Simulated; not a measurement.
BeCo (Pm-3m); free moments.

```
Be Co
1.0
     2.60600    0.00000    0.00000
     0.00000    2.60600    0.00000
     0.00000    0.00000    2.60600
Be Co
1 1
Direct
  0.00000 0.00000 0.00000
  0.50000 0.50000 0.50000
```

Geometry: a structure as deposited in COD; nothing is relaxed.

Functional, mesh and filling: PBE, 13×13×13 k mesh, Fermi–Dirac smearing of 0.05 eV. LAPW is all-electron LAPW. Site moments are integrated in spheres about the atoms. Start moments (μB): Co2 0.4.

Iteration by iteration:

| iteration | Harris–Foulkes energy less the last (meV) | density residual (eV) | M (μB) | ∫|m| (μB) |
| --- | --- | --- | --- | --- |
| 1 | -39.569 | 6.2e-03 | 0.3542 | 0.3973 |
| 2 | -30.175 | 2.7e-02 | 0.3523 | 0.3927 |
| 3 | -1.854 | 2.7e-04 | 0.3567 | 0.4064 |
| 4 | 0.302 | 6.3e-05 | 0.3652 | 0.4259 |
| 5 | 0.105 | 1.5e-05 | 0.3729 | 0.4389 |
| 6 | 0.046 | 8.2e-07 | 0.3781 | 0.4471 |
| 7 | 0.019 | 1.2e-07 | 0.3814 | 0.4525 |
| 8 | 0.016 | 6.9e-08 | 0.3821 | 0.4535 |
| 9 | -0.015 | 1.4e-05 | 0.3842 | 0.4568 |
| 10 | 0.000 | 4.6e-08 | 0.3876 | 0.4623 |
| 11 | 0.000 | 1.4e-08 | 0.3880 | 0.4629 |
| 12 | 0.000 | 2.3e-11 | 0.3880 | 0.4630 |

Site moments (μB): Be1 -0.02, Co2 0.42. Cell moment 0.39 μB.

The runs typed with the search for lower states off end where their start leads. These are results for the start and cell typed. The real compound can order otherwise, in a larger cell, or not at all, since semilocal functionals at zero temperature often overstate magnetism.

The run behind this (2 atoms in its input) took 28 s of wall time on one thread of Arm Neoverse V1, with a peak memory of 0.44 GiB. The command was `dft run input.yaml --threads 1 --pin off --max-ram 3072MiB --backend cpu --events-out ev --progress --plain --runs-dir out`. The host was shared with other jobs. The program was a development build.
